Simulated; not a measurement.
Method: DFT PBE, scalar-relativistic, plane waves, PAW. All cells share a 420 eV cutoff and Γ-centred k meshes spaced at most about 0.3 Å⁻¹ (about 0.25 or finer for metals, 2π included). No spin polarisation.

Temperature and zero-point effects are left out.

Question: Order these relaxed structures of GaAg₂ by energy, lowest first, with the energy over the lowest of them.
A. Space group P6/mmm (No. 191), hexagonal, a = 4.773 Å, c = 2.796 Å. Around Ga lie 2 Ga at 2.80 Å and 12 Ag at 3.09 Å; Ag has 5 Ag at 2.76–2.80 Å and 6 Ga at 3.09 Å.
B. Space group Fd-3m (No. 227), cubic, a = 11.700 Å. Ga has 4 Ag at 2.53 Å; Ag is surrounded by 2 Ga at 2.53 Å.
C. Space group P-62m (No. 189), hexagonal, a = 7.834 Å, c = 2.938 Å. Ga on a site of symmetry -6 has 3 Ag at 2.73 Å, 6 Ag at 2.91 Å and 2 Ga at 2.94 Å; Ga on a site of symmetry -62m is surrounded by 9 Ag at 2.80–2.84 Å and 2 Ga at 2.94 Å; Ag on its first site has 4 Ga at 2.73–2.80 Å and 8 Ag at 2.94–3.02 Å; Ag on its second site is surrounded by 5 Ga at 2.84–2.91 Å and 8 Ag at 2.94–3.02 Å.

Answer: C (0 meV/atom), A (145 meV/atom), B (966 meV/atom). Forms: C P-62m; A P6/mmm; B beta-cristobalite type, Fd-3m. Counting all near atoms (those within 1.25 times the shortest distance at each site; a plus sign parts nearer from farther groups; a slash parts the counts of unlike sites): C has Ga 11, Ag 12/13; A has Ga 2+12, Ag 5+6; B has Ga 4, Ag 2. Origin: A and B, invented; C, reached from a Materials Project cell.

Cells relaxed within their symmetry can be saddle points. Some candidate types were left out of the draw beforehand, so a known form may be missing.
